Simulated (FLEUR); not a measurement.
# GaP (P6_3mc) in FLEUR: band structure with r2SCAN

Aim: the band structure of GaP with r2SCAN.

All numbers are computed with FLEUR MaX-R8.1 (later development tree); they aren't measurements. Logs are shortened: lines on timing, memory, paths and dates and some standing lists are left out, and cuts for length are marked.

**1. Starting point**

It takes space group P6_3mc (No. 186, hexagonal). The conventional cell has a = 3.842 Å, b = 3.842 Å, c = 6.333 Å, α = 90.00°, β = 90.00°, γ = 120.00°. Around Ga (site symmetry 3m) lie 4 P at 2.36 to 2.37 Å. P (site symmetry 3m) is surrounded by 4 Ga at 2.36 to 2.37 Å.

Measurements of this composition are mostly on another form, of space group No. 216.

**2. Band structure, r2SCAN**

Input file inp.xml:

```xml
<?xml version="1.0" encoding="UTF-8" standalone="no"?>
<fleurInput fleurInputVersion="0.39">
   <comment>
      GaP                                                                                                 
   </comment>
   <calculationSetup>
      <cutoffs Kmax="5.08" Gmax="15.7" GmaxXC="15.7" numbands="0"/>
      <scfLoop itmax="80" minDistance="0.0001" maxIterBroyd="30" imix="Anderson" alpha="0.05" precondParam="0.0" spinf="2.0" sdNocoIR="T"/>
      <coreElectrons ctail="F" frcor="F" kcrel="0" coretail_lmax="0"/>
      <xcFunctional name="LibXC" relativisticCorrections="F">
         <LibXCName exchange="mgga_x_r2scan" correlation="mgga_c_r2scan"/>
         <AuxGGA exchange="117" correlation="130"/>
      </xcFunctional>
      <magnetism jspins="1"/>
      <soc l_soc="F" theta="0.0" phi="0.0" spav="F"/>
      <expertModes spex="0" secvar="F"/>
      <geometryOptimization l_f="F" forcealpha="1.0" forcemix="BFGS" epsdisp="0.00001" epsforce="0.00001"/>
      <ldaU l_linMix="F" mixParam="0.05" spinf="1.0"/>
   </calculationSetup>
   <cell>
      <bzIntegration valenceElectrons="64.0" mode="hist" fermiSmearingEnergy="0.00183747">
         <kPointListSelection listName="default-1"/>
         <!-- k-points included here -->
         <xi:include xmlns:xi="http://www.w3.org/2001/XInclude" href="kpts.xml"> </xi:include>
[... 38 lines left out ...]
         <energyParameters s="3" p="3" d="3" f="4"/>
         <lo type="SCLO" l="1" n="2" eDeriv="0"/>
         <lo type="SCLO" l="0" n="3" eDeriv="2"/>
         <lo type="SCLO" l="2" n="3" eDeriv="2"/>
         <lo type="SCLO" l="3" n="4" eDeriv="2"/>
      </species>
   </atomSpecies>
   <atomGroups>
      <atomGroup species="Gallium (Ga)">
         <relPos label="                   1">1.000/3.000 -1.000/3.000 .0000544900</relPos>
         <relPos label="                   2">-1.000/3.000 1.000/3.000 -.4999455100</relPos>
         <force calculate="T" relaxXYZ="TTT"/>
      </atomGroup>
      <atomGroup species="Phosphorous (P)">
         <relPos label="                   3">1.000/3.000 -1.000/3.000 .3739455100</relPos>
         <relPos label="                   4">-1.000/3.000 1.000/3.000 -.1260544900</relPos>
         <force calculate="T" relaxXYZ="TTT"/>
      </atomGroup>
   </atomGroups>
   <output dos="F" band="F" slice="F">
      <checks vchk="F" cdinf="F"/>
      <bandDOS minEnergy="-.5*Htr" maxEnergy="0.5*Htr" sigma="0.015" storeEVData="T"/>
      <vacuumDOS vacdos="F" integ="F" star="F" nstars="0" locx1="0.0" locy1="0.0" locx2="0.0" locy2="0.0" nstm="0" tworkf="0.0"/>
      <unfoldingBand unfoldBand="F" supercellX="1" supercellY="1" supercellZ="1"/>
      <plotting iplot="0" polar="F">
         <plot TwoD="T" vec1="  1.0  0.0  0.0" vec2="  0.0  1.0  0.0" vec3="  0.0  0.0  1.0" zero="  0.0  0.0  0.0" file="plot"/>
      </plotting>
      <chargeDensitySlicing numkpt="0" minEigenval="0.0" maxEigenval="0.0" nnne="0" pallst="F"/>
      <specialOutput eonly="F"/>
      <moessbauerParams electricFieldGradient="T" isomerShift="T" coreHyperfine="T" valenceHyperfine="T"/>
      <magneticCircularDichroism mcd="F" energyLo="-10.0" energyUp="0.0"/>
   </output>
  <!-- We include the file relax.xml here to enable relaxations (see documentation) -->
  <xi:include xmlns:xi="http://www.w3.org/2001/XInclude" href="relax.xml"> <xi:fallback/> </xi:include>
</fleurInput>
```

Input file crystal.txt:

```
GaP
&input cartesian=F /
3.8417188846  0.0000000000  0.0000000000
-1.9208594423  3.3270261483  0.0000000000
0.0000000000  0.0000000000  6.3329327300
1.8897261246
1.0 1.0 1.0

4
31 0.3333333334  0.6666666668  0.0000544900
31 0.6666666668  0.3333333334  0.5000544900
15 0.3333333334  0.6666666668  0.3739455100
15 0.6666666668  0.3333333334  0.8739455100

&kpt div1=8 div2=8 div3=4 gamma=T /
```

Input file inp.xml (bands):

```
<?xml version="1.0" encoding="UTF-8" standalone="no"?>
<fleurInput fleurInputVersion="0.39">
   <comment>
      GaP                                                                                                 
   </comment>
   <calculationSetup>
      <cutoffs Kmax="5.08" Gmax="15.7" GmaxXC="15.7" numbands="0"/>
      <scfLoop itmax="80" minDistance="0.0001" maxIterBroyd="30" imix="Anderson" alpha="0.05" precondParam="0.0" spinf="2.0" sdNocoIR="T"/>
      <coreElectrons ctail="F" frcor="F" kcrel="0" coretail_lmax="0"/>
      <xcFunctional name="LibXC" relativisticCorrections="F">
         <LibXCName exchange="mgga_x_r2scan" correlation="mgga_c_r2scan"/>
         <AuxGGA exchange="117" correlation="130"/>
      </xcFunctional>
      <magnetism jspins="1"/>
      <soc l_soc="F" theta="0.0" phi="0.0" spav="F"/>
      <expertModes spex="0" secvar="F"/>
      <geometryOptimization l_f="F" forcealpha="1.0" forcemix="BFGS" epsdisp="0.00001" epsforce="0.00001"/>
      <ldaU l_linMix="F" mixParam="0.05" spinf="1.0"/>
   </calculationSetup>
   <cell>
      <bzIntegration valenceElectrons="64.0" mode="hist" fermiSmearingEnergy="0.00183747">
         <kPointListSelection listName="path-1"/>
         <!-- k-points included here -->
         <xi:include xmlns:xi="http://www.w3.org/2001/XInclude" href="kpts.xml"> </xi:include>
      </bzIntegration>
[... 37 lines left out ...]
         <energyParameters s="3" p="3" d="3" f="4"/>
         <lo type="SCLO" l="1" n="2" eDeriv="0"/>
         <lo type="SCLO" l="0" n="3" eDeriv="2"/>
         <lo type="SCLO" l="2" n="3" eDeriv="2"/>
         <lo type="SCLO" l="3" n="4" eDeriv="2"/>
      </species>
   </atomSpecies>
   <atomGroups>
      <atomGroup species="Gallium (Ga)">
         <relPos label="                   1">1.000/3.000 -1.000/3.000 .0000544900</relPos>
         <relPos label="                   2">-1.000/3.000 1.000/3.000 -.4999455100</relPos>
         <force calculate="T" relaxXYZ="TTT"/>
      </atomGroup>
      <atomGroup species="Phosphorous (P)">
         <relPos label="                   3">1.000/3.000 -1.000/3.000 .3739455100</relPos>
         <relPos label="                   4">-1.000/3.000 1.000/3.000 -.1260544900</relPos>
         <force calculate="T" relaxXYZ="TTT"/>
      </atomGroup>
   </atomGroups>
   <output dos="F" band="T" slice="F">
      <checks vchk="F" cdinf="F"/>
      <bandDOS minEnergy="-.5*Htr" maxEnergy="0.5*Htr" sigma="0.015" storeEVData="T"/>
      <vacuumDOS vacdos="F" integ="F" star="F" nstars="0" locx1="0.0" locy1="0.0" locx2="0.0" locy2="0.0" nstm="0" tworkf="0.0"/>
      <unfoldingBand unfoldBand="F" supercellX="1" supercellY="1" supercellZ="1"/>
      <plotting iplot="0" polar="F">
         <plot TwoD="T" vec1="  1.0  0.0  0.0" vec2="  0.0  1.0  0.0" vec3="  0.0  0.0  1.0" zero="  0.0  0.0  0.0" file="plot"/>
      </plotting>
      <chargeDensitySlicing numkpt="0" minEigenval="0.0" maxEigenval="0.0" nnne="0" pallst="F"/>
      <specialOutput eonly="F"/>
      <moessbauerParams electricFieldGradient="T" isomerShift="T" coreHyperfine="T" valenceHyperfine="T"/>
      <magneticCircularDichroism mcd="F" energyLo="-10.0" energyUp="0.0"/>
   </output>
  <!-- We include the file relax.xml here to enable relaxations (see documentation) -->
  <xi:include xmlns:xi="http://www.w3.org/2001/XInclude" href="relax.xml"> <xi:fallback/> </xi:include>
</fleurInput>
```

Potentials or basis: all-electron, FLAPW.

The run is started by

```console
$ inpgen -f crystal.txt -profile fastHighL
$ # inp.xml edited to the form shown
$ mpirun -n 4 fleur_MPI -pe_per_kpt 1
$ mpirun -n 4 fleur_MPI -pe_per_kpt 1   # second run, on inp.xml (bands)
```

What it wrote:

```text
Welcome to FLEUR        (www.flapw.de)
      MaX-Release 8.1          (www.max-centre.eu)

 func_ids         498         497         498         497
 func_ids         498         497         498         497
 func_ids         498         497         498         497
 func_ids         498         497         498         497
 MetaGGA potential functional detected - V_tau will be computed
 Auxiliary Potential for radial basis: exchange=         117  correlation=         130
 MetaGGA potential functional detected - V_tau will be computed
 Auxiliary Potential for radial basis: exchange=         117  correlation=         130
 MetaGGA potential functional detected - V_tau will be computed
 Auxiliary Potential for radial basis: exchange=         117  correlation=         130
 MetaGGA potential functional detected - V_tau will be computed
 Auxiliary Potential for radial basis: exchange=         117  correlation=         130
The functional 'Re-regularized SCAN exchange by Furness et al' is an exchange functional, it belongs to the 'MGGA' family and is defined in the reference(s):
[1] J. W. Furness, A. D. Kaplan, J. Ning, J. P. Perdew, and J. Sun.,  J. Phys. Chem. Lett. 11, 8208-8215 (2020)
[2] J. W. Furness, A. D. Kaplan, J. Ning, J. P. Perdew, and J. Sun.,  J. Phys. Chem. Lett. 11, 9248-9248 (2020)
The functional 'Re-regularized SCAN correlation by Furness et al' is a correlation functional, it belongs to the 'MGGA' family and is defined in the reference(s):
[... 10 lines left out ...]
The functional 'Re-regularized SCAN correlation by Furness et al' is a correlation functional, it belongs to the 'MGGA' family and is defined in the reference(s):
The functional 'Re-regularized SCAN exchange by Furness et al' is an exchange functional, it belongs to the 'MGGA' family and is defined in the reference(s):
[1] J. W. Furness, A. D. Kaplan, J. Ning, J. P. Perdew, and J. Sun.,  J. Phys. Chem. Lett. 11, 8208-8215 (2020)
[2] J. W. Furness, A. D. Kaplan, J. Ning, J. P. Perdew, and J. Sun.,  J. Phys. Chem. Lett. 11, 9248-9248 (2020)
The functional 'Re-regularized SCAN correlation by Furness et al' is a correlation functional, it belongs to the 'MGGA' family and is defined in the reference(s):
[1] J. W. Furness, A. D. Kaplan, J. Ning, J. P. Perdew, and J. Sun.,  J. Phys. Chem. Lett. 11, 8208-8215 (2020)
[1] J. W. Furness, A. D. Kaplan, J. Ning, J. P. Perdew, and J. Sun.,  J. Phys. Chem. Lett. 11, 8208-8215 (2020)
[2] J. W. Furness, A. D. Kaplan, J. Ning, J. P. Perdew, and J. Sun.,  J. Phys. Chem. Lett. 11, 9248-9248 (2020)
 Using same functional for VXC and EXC
[1] J. W. Furness, A. D. Kaplan, J. Ning, J. P. Perdew, and J. Sun.,  J. Phys. Chem. Lett. 11, 8208-8215 (2020)
[2] J. W. Furness, A. D. Kaplan, J. Ning, J. P. Perdew, and J. Sun.,  J. Phys. Chem. Lett. 11, 9248-9248 (2020)
 Using same functional for VXC and EXC
[2] J. W. Furness, A. D. Kaplan, J. Ning, J. P. Perdew, and J. Sun.,  J. Phys. Chem. Lett. 11, 9248-9248 (2020)
 Using same functional for VXC and EXC

 ========== k-point set info ==========
 Selected k-point list: default-1
 k-point list type: mesh
 8 x 8 x 4
 Number of k points: 30

 ------------Calculation Setup---------------------------
 Number of MPI-tasks      :            4
 Number of PE/node        :            4
 Number of OMP-threads    :            1
 Using exactly            1  PE per kpt
 Using exactly            1  PE per kpt
 Using exactly            1  PE per kpt
 Using exactly            1  PE per kpt
 k-points in parallel     :            4
 pe's per k-point         :            1
 No of k-point loops      :            7
 Info/Warning             : your k-point parallelism is not fully load-balanced
 Eigenvalue solver        :       lapack
 Number of basis functions:         1404
 Approximate size of matrices (H+S) per k-point:         0.059 GB
 --------------------------------------------------------
The functional 'Hammer, Hansen, and Norskov' is an exchange functional, it belongs to the 'GGA' family and is defined in the reference(s):
[1] B. Hammer, L. B. Hansen, and J. K. Nørskov.,  Phys. Rev. B 59, 7413 (1999)
The functional 'Perdew, Burke & Ernzerhof' is a correlation functional, it belongs to the 'GGA' family and is defined in the reference(s):
[1] J. P. Perdew, K. Burke, and M. Ernzerhof.,  Phys. Rev. Lett. 77, 3865 (1996)
[2] J. P. Perdew, K. Burke, and M. Ernzerhof.,  Phys. Rev. Lett. 78, 1396 (1997)
 Using same functional for VXC and EXC
 Using auxiliary GGA potential for the first iteration of MetaGGA calculation.
The functional 'Hammer, Hansen, and Norskov' is an exchange functional, it belongs to the 'GGA' family and is defined in the reference(s):
[1] B. Hammer, L. B. Hansen, and J. K. Nørskov.,  Phys. Rev. B 59, 7413 (1999)
The functional 'Perdew, Burke & Ernzerhof' is a correlation functional, it belongs to the 'GGA' family and is defined in the reference(s):
[1] J. P. Perdew, K. Burke, and M. Ernzerhof.,  Phys. Rev. Lett. 77, 3865 (1996)
[2] J. P. Perdew, K. Burke, and M. Ernzerhof.,  Phys. Rev. Lett. 78, 1396 (1997)
 Using same functional for VXC and EXC
 Using auxiliary GGA potential for the first iteration of MetaGGA calculation.
The functional 'Hammer, Hansen, and Norskov' is an exchange functional, it belongs to the 'GGA' family and is defined in the reference(s):
[1] B. Hammer, L. B. Hansen, and J. K. Nørskov.,  Phys. Rev. B 59, 7413 (1999)
The functional 'Perdew, Burke & Ernzerhof' is a correlation functional, it belongs to the 'GGA' family and is defined in the reference(s):
[1] J. P. Perdew, K. Burke, and M. Ernzerhof.,  Phys. Rev. Lett. 77, 3865 (1996)
[2] J. P. Perdew, K. Burke, and M. Ernzerhof.,  Phys. Rev. Lett. 78, 1396 (1997)
 Using same functional for VXC and EXC
 Using auxiliary GGA potential for the first iteration of MetaGGA calculation.
The functional 'Hammer, Hansen, and Norskov' is an exchange functional, it belongs to the 'GGA' family and is defined in the reference(s):
[1] B. Hammer, L. B. Hansen, and J. K. Nørskov.,  Phys. Rev. B 59, 7413 (1999)
The functional 'Perdew, Burke & Ernzerhof' is a correlation functional, it belongs to the 'GGA' family and is defined in the reference(s):
[1] J. P. Perdew, K. Burke, and M. Ernzerhof.,  Phys. Rev. Lett. 77, 3865 (1996)
[2] J. P. Perdew, K. Burke, and M. Ernzerhof.,  Phys. Rev. Lett. 78, 1396 (1997)
 Using same functional for VXC and EXC
 Using auxiliary GGA potential for the first iteration of MetaGGA calculation.
 Reset of history
 Reset of history
 Iteration:     1   Distance:      17.30881857 me/bohr^3
The functional 'Hammer, Hansen, and Norskov' is an exchange functional, it belongs to the 'GGA' family and is defined in the reference(s):
[1] B. Hammer, L. B. Hansen, and J. K. Nørskov.,  Phys. Rev. B 59, 7413 (1999)
The functional 'Perdew, Burke & Ernzerhof' is a correlation functional, it belongs to the 'GGA' family and is defined in the reference(s):
[1] J. P. Perdew, K. Burke, and M. Ernzerhof.,  Phys. Rev. Lett. 77, 3865 (1996)
[2] J. P. Perdew, K. Burke, and M. Ernzerhof.,  Phys. Rev. Lett. 78, 1396 (1997)
 Using same functional for VXC and EXC
The functional 'Hammer, Hansen, and Norskov' is an exchange functional, it belongs to the 'GGA' family and is defined in the reference(s):
[1] B. Hammer, L. B. Hansen, and J. K. Nørskov.,  Phys. Rev. B 59, 7413 (1999)
The functional 'Perdew, Burke & Ernzerhof' is a correlation functional, it belongs to the 'GGA' family and is defined in the reference(s):
[1] J. P. Perdew, K. Burke, and M. Ernzerhof.,  Phys. Rev. Lett. 77, 3865 (1996)
[2] J. P. Perdew, K. Burke, and M. Ernzerhof.,  Phys. Rev. Lett. 78, 1396 (1997)
 Using same functional for VXC and EXC
The functional 'Hammer, Hansen, and Norskov' is an exchange functional, it belongs to the 'GGA' family and is defined in the reference(s):
[1] B. Hammer, L. B. Hansen, and J. K. Nørskov.,  Phys. Rev. B 59, 7413 (1999)
The functional 'Perdew, Burke & Ernzerhof' is a correlation functional, it belongs to the 'GGA' family and is defined in the reference(s):
[1] J. P. Perdew, K. Burke, and M. Ernzerhof.,  Phys. Rev. Lett. 77, 3865 (1996)
[... 345 lines left out ...]
 Using same functional for VXC and EXC
The functional 'Hammer, Hansen, and Norskov' is an exchange functional, it belongs to the 'GGA' family and is defined in the reference(s):
[1] B. Hammer, L. B. Hansen, and J. K. Nørskov.,  Phys. Rev. B 59, 7413 (1999)
The functional 'Perdew, Burke & Ernzerhof' is a correlation functional, it belongs to the 'GGA' family and is defined in the reference(s):
[1] J. P. Perdew, K. Burke, and M. Ernzerhof.,  Phys. Rev. Lett. 77, 3865 (1996)
[2] J. P. Perdew, K. Burke, and M. Ernzerhof.,  Phys. Rev. Lett. 78, 1396 (1997)
 Using same functional for VXC and EXC
The functional 'Hammer, Hansen, and Norskov' is an exchange functional, it belongs to the 'GGA' family and is defined in the reference(s):
[1] B. Hammer, L. B. Hansen, and J. K. Nørskov.,  Phys. Rev. B 59, 7413 (1999)
The functional 'Perdew, Burke & Ernzerhof' is a correlation functional, it belongs to the 'GGA' family and is defined in the reference(s):
[1] J. P. Perdew, K. Burke, and M. Ernzerhof.,  Phys. Rev. Lett. 77, 3865 (1996)
[2] J. P. Perdew, K. Burke, and M. Ernzerhof.,  Phys. Rev. Lett. 78, 1396 (1997)
 Using same functional for VXC and EXC
 Iteration:    16   Distance:       0.00003471 me/bohr^3

 ********************************************************************
 Run finished successfully
 Stop message:
   all done
 ********************************************************************
```

It took 3.5 min on 4 MPI ranks of Intel Xeon Platinum 8488C (Sapphire Rapids), shared host.

What came out:

| Quantity | Value |
| --- | --- |
| Free energy | -124440.2462 eV |
| Band gap on the k mesh | 1.74 eV, direct |
| Band gap along the path | 1.74 eV, direct |
| Valence electrons inside the program's atomic spheres | Ga 19.28; P 8.57 (radii Ga 2.19, P 1.93 bohr) |

Levels at the corners of the path, in eV from the valence-band top:
| point | band 29 | band 30 | band 31 | band 32 | band 33 | band 34 | band 35 | band 36 |
| --- | --- | --- | --- | --- | --- | --- | --- | --- |
| Γ | -1.30 | -0.19 | 0.00 | 0.00 | 1.74 | 2.37 | 3.93 | 3.93 |
| M | -4.35 | -2.87 | -2.54 | -1.26 | 1.79 | 3.27 | 4.07 | 4.95 |
| K | -4.86 | -3.23 | -3.23 | -2.98 | 2.42 | 5.43 | 5.43 | 7.20 |
| Γ | -1.30 | -0.19 | 0.00 | 0.00 | 1.74 | 2.37 | 3.93 | 3.93 |
| A | -0.73 | -0.73 | -0.73 | -0.73 | 2.54 | 2.54 | 4.73 | 4.73 |
| L | -2.26 | -2.26 | -2.20 | -2.20 | 1.98 | 1.98 | 3.35 | 3.35 |
| H | -4.10 | -4.10 | -1.83 | -1.83 | 2.82 | 2.82 | 5.12 | 5.12 |
| A | -0.73 | -0.73 | -0.73 | -0.73 | 2.54 | 2.54 | 4.73 | 4.73 |
| L | -2.26 | -2.26 | -2.20 | -2.20 | 1.98 | 1.98 | 3.35 | 3.35 |
| M | -4.35 | -2.87 | -2.54 | -1.26 | 1.79 | 3.27 | 4.07 | 4.95 |
| K | -4.86 | -3.23 | -3.23 | -2.98 | 2.42 | 5.43 | 5.43 | 7.20 |
| H | -4.10 | -4.10 | -1.83 | -1.83 | 2.82 | 2.82 | 5.12 | 5.12 |

Core levels (eV from the Fermi level):
```csv
atom,levels
1 Ga,"1s1/2 -10222.8, 2s1/2 -1256.6, 2p1/2 -1111.5, 2p3/2 -1083.8"
2 Ga,"1s1/2 -10222.8, 2s1/2 -1256.6, 2p1/2 -1111.5, 2p3/2 -1083.8"
3 P,"1s1/2 -2078.0, 2s1/2 -167.8"
4 P,"1s1/2 -2078.0, 2s1/2 -167.8"
```

Caveat: the meta-GGA is that of a development version, with a GGA for the radial functions and cores and without core tails.
